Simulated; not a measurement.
Input of a run:

The input input.yaml:

```yaml
crystal:
  lattice:
    - [2.074, -5.74, 0.0]
    - [2.074, 5.74, 0.0]
    - [0.0, 0.0, 4.177]
  atoms:
    - { symbol: Sn, position: [0.12, 0.88, 0.75] }
    - { symbol: Sn, position: [0.88, 0.12, 0.25] }
    - { symbol: S, position: [0.349, 0.651, 0.75] }
    - { symbol: S, position: [0.651, 0.349, 0.25] }
hamiltonian:
  xc: pbe
  pseudopotentials: { kind: paw }
kpoints:
  mp_grid: { grid: [7, 7, 7] }
scf:
  occupations: { method: fermi_dirac, width: 0.05 }
basis:
  ecutwfc: "300 eV"
output:
  forces: true
  stress: true
  eigenvalues: true
```

Potentials or basis: built-in PAW.

The run is started by

```bash
$ dft run input.yaml --threads 2 --pin off --max-ram 5120MiB --backend cpu --events-out ev --progress --plain --runs-dir out
```

Problem. Estimate the pressure.

Solution. -1.3 GPa.

Problem. Estimate the band gap on the k mesh.

Solution. 0.86 eV, indirect (least direct gap 0.98 eV).

Stress tensor (GPa, compression positive):
```
-1.84  0.00  0.00
 0.00 -0.21  0.00
 0.00  0.00 -1.82
```

Caveat: odd divisions of the mesh miss points on the zone boundary, where band edges often lie, so the gap on the mesh can be too wide; the pressure holds a Pulay correction of +1.6 GPa for the finite cutoff; spin-orbit coupling is left out, which moves the levels of the heavy elements; the cell was measured hot, at 905 K; the cutoff lies under the one recommended for these potentials. A k mesh can miss the band edges.

Timing: the PBE single point behind this (4 atoms in its input) needed 2.6 s of wall time on 2 threads of Arm Neoverse V1, with a peak memory of 0.37 GiB. The host was shared with other jobs. The program was a development build.
